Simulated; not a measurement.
**Choice of functional: ZrS**

```xyz
2
Lattice="0.0000 2.6235 2.6235 2.6235 0.0000 2.6235 2.6235 2.6235 0.0000" Properties=species:S:1:pos:R:3 pbc="T T T"
Zr    0.0000    0.0000    0.0000
S     2.6235    2.6235    2.6235
```

Atom numbers follow the list: Zr1, S2.

The cell is the one relaxed in the Materials Project (mp-1925), not relaxed further here; entries there can be hypothetical.

One fixed cell is solved with several functionals by full-potential LAPW, scalar-relativistically. A positive pressure means that the functional wants a larger cell.

Numerical set-up: a Γ-centred 11×11×11 k mesh, Fermi–Dirac smearing of 0.05 eV, basis error target 0.5 meV/atom, no spin polarisation.

(1) One of the runs gave P (GPa) = -8.74, lowest level at Γ above −25 eV, from the valence-band top or, without a gap, the Fermi level (eV) = -15.77. Which setting was it?
A. LDA
B. PBEsol
C. r²SCAN
D. PBE

## Answers

(1) A. The full set:
```csv
setting,P (GPa),"lowest level at Γ above −25 eV, from the valence-band top or, without a gap, the Fermi level (eV)"
PBE,-1.29,-15.89
LDA,-8.74,-15.77
PBEsol,-6.11,-15.83
r²SCAN,-1.67,-16.82
```

Run times: 4 timed runs behind this (inputs of 2 atoms) took 16 to 21 s of wall time each, on one thread of Arm Neoverse V1 (where recorded). Launch command of the longest: `dft run input.yaml --threads 1 --pin off --max-ram 2048MiB --backend cpu --events-out ev --progress --plain --runs-dir out`. Some hosts were shared with other jobs. The program was a development build.
